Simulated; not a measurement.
Zr2Rh: settings compared

input.yaml:

```yaml
crystal:
  lattice:
    - [-3.287231, 3.287231, 2.83635002]
    - [3.287231, -3.287231, 2.83635002]
    - [3.287231, 3.287231, -2.83635002]
  atoms:
    - { symbol: Rh, position: [0.25, 0.25, 0.0] }
    - { symbol: Rh, position: [0.75, 0.75, 0.0] }
    - { symbol: Zr, position: [0.6667, 0.1667, 0.8334] }
    - { symbol: Zr, position: [0.1667, 0.3333, 0.5] }
    - { symbol: Zr, position: [0.3333, 0.8333, 0.1666] }
    - { symbol: Zr, position: [0.8333, 0.6667, 0.5] }
  symmetry: { tolerance: 0.0003 }
kpoints:
  mp_grid: { grid: [4, 4, 4], shift: [0, 0, 0] }
magnetization:
  spin_polarized: false
scf:
  occupations: { method: methfessel_paxton, width: 0.0308 }
hamiltonian:
  pseudopotentials: { kind: paw }
  xc: r2scan
basis:
  ecutwfc: 500
output:
  forces: true
  stress: true
  eigenvalues: true
```

Launch command:

```bash
dft run input.yaml --threads 1 --pin off --max-ram 2560MiB --backend cpu --events-out ev --progress --plain --runs-dir out
```

Origin of the cell: a database entry, scaled a little.

Output of this run (shortened):

```
SCF iter   1: F=—  HF=-29614.124204 eV  Δρ=1.25e-2  dr2=3.29e-1  dr2_τ=4.71e-2  defer=2
SCF iter   2: F=—  HF=-29614.184616 eV  S|Δr|=    0.00e0  Δρ=7.54e-3  dr2=5.01e-2  dr2_τ=1.70e-2  defer=27
SCF iter   3: F=—  HF=-29614.185070 eV  S|Δr|=    0.00e0  Δρ=3.69e-3  dr2=1.57e-2  dr2_τ=4.04e-4  defer=27
SCF iter   4: F=—  HF=-29614.184723 eV  S|Δr|=    0.00e0  Δρ=1.30e-3  dr2=2.12e-3  dr2_τ=9.08e-5  defer=27
SCF iter   5: F=—  HF=-29614.184862 eV  S|Δr|=    0.00e0  Δρ=3.18e-4  dr2=1.88e-4  dr2_τ=4.38e-6  defer=27
SCF iter   6: F=—  HF=-29614.184875 eV  S|Δr|=    0.00e0  Δρ=5.97e-5  dr2=4.54e-6  dr2_τ=4.95e-7  defer=27
SCF iter   7: F=—  HF=-29614.184882 eV  S|Δr|=    0.00e0  Δρ=8.46e-6  dr2=8.89e-8  dr2_τ=6.45e-9
SCF iter   8: F=-29614.184882 eV  HF=-29614.184882 eV  S|Δr|=    0.00e0  Δρ=3.13e-6  dr2=1.86e-8  dr2_τ=9.01e-10
SCF 1 converged in 8 iterations: F = -29614.184882 eV  dr2 = 1.86e-8
SCF converged after 8 iterations
Stability not checked: this state was not tested for a lower state beside it, because cold or Methfessel-Paxton smearing, or corrected tetrahedra, fill the levels in a way that the test cannot read (fill_not_monotonic; […]
Free energy (F): -29614.184882 eV
Harris-Foulkes:  -29614.184882 eV  (|F-HF|=9.47e-9)
Internal energy: -29614.184405 eV  (E = F + TS)
E sigma→0 (E₀):  -29614.184763 eV
Entropy (-TS):   -0.000477 eV (-0.079 meV/atom)
Fermi energy:    15.476301 eV
--- Per-component energies (eV) ---
  E_band       = -784.719624
  E_kinetic    = 2471.215554
  E_local      = -7118.301406  (includes V_loc(G=0)·N_el)
  E_nonlocal   = 1027.908858
  E_hartree    = 2543.203450
  E_xc         = -1054.957082
  E_vxc        = -1471.982532  (∫ρ·V_xc dr)
  E_paw        = -19091.881324  (= ΣΔE_a)
  E_vpaw       = -873.221376  (= ΣTr[D̂ρ^β])
  E_aug_tail   = 0.001376  (compensation charges beyond the density's cutoff)
  E_vtau       = 93.262812  (kinetic-family band-sum trace: ∫τ·v_τ [+ j·A + Jᵃ·Aᵃ] dr)
  E_ewald      = -8389.974947
  E_core_change = -1.398885  (= ΣΔE_core)
  E_smearing   = -0.000477  (= −TS)
  Σ components = -29614.184882   (vs F -29614.184882, Δ=0.00e0)
--- Forces (eV/Å), atoms counted from 1 ---
  atom   1  Rh     0.000000     0.000000     0.000000
  atom   2  Rh     0.000000     0.000000     0.000000
  atom   3  Zr    -0.016845    -0.016845     0.000000
  atom   4  Zr     0.016845    -0.016845     0.000000
  atom   5  Zr     0.016845     0.016845     0.000000
  atom   6  Zr    -0.016845     0.016845     0.000000
  max |Σ_I F_I| component: 3.47e-18 eV/Å
--- Stress (GPa, compression-positive) ---
       -4.786401       0.000000       0.000000
        0.000000      -4.786401      -0.000000
        0.000000       0.000000      -2.300863
  P = ⅓ Tr σ = -3.9579 GPa (-39.579 kbar)
```

The same input was run again with these changes:

1. `scf.mixing.algorithm` default → broyden; `scf.mixing.beta` default → 0.2; `scf.mixing.ndim` default → 4
2. `scf.convergence.dr2_threshold` default → 1.0e-09
3. `hamiltonian.dispersion` default → d4
4. `scf.occupations` { method: methfessel_paxton, width: 0.0308 } → { method: methfessel_paxton, width: 5.0 }; `scf.max_iter` default → 75

```json
{"run": "base", "end": "converged", "SCF iterations": "8", "P (GPa)": "-3.96", "max force component (eV/Å)": "0.017", "gap on mesh (eV)": "none", "moment (μB)": "–", "ΔE(σ→0) (meV/atom)": "0"}
{"run": "1", "end": "converged", "SCF iterations": "13", "P (GPa)": "-3.96", "max force component (eV/Å)": "0.017", "gap on mesh (eV)": "none", "moment (μB)": "–", "ΔE(σ→0) (meV/atom)": "0.00"}
{"run": "2", "end": "converged", "SCF iterations": "9", "P (GPa)": "-3.96", "max force component (eV/Å)": "0.017", "gap on mesh (eV)": "none", "moment (μB)": "–", "ΔE(σ→0) (meV/atom)": "0.00"}
{"run": "3", "end": "converged", "SCF iterations": "8", "P (GPa)": "-4.76", "max force component (eV/Å)": "0.016", "gap on mesh (eV)": "none", "moment (μB)": "–", "ΔE(σ→0) (meV/atom)": "–"}
{"run": "4", "end": "converged", "SCF iterations": "8", "P (GPa)": "6.74", "max force component (eV/Å)": "0.236", "gap on mesh (eV)": "–", "moment (μB)": "–", "ΔE(σ→0) (meV/atom)": "35.09"}
```

Energies are compared only where functional, datasets, charge and starting cell are the same.

Not properties of the system: run 4 (a smearing of electronvolts).

Caveats of the base run: no moments, though an odd count or open d shells may carry them; the k mesh is coarse if the cell is a metal.

Run 4: wide smearing.

Time of the base run: 8.8 s on 1 thread of Intel(R) Xeon(R) Platinum 8488C (Sapphire Rapids) (shared host), peak memory 0.83 GiB, from the program's own first density.
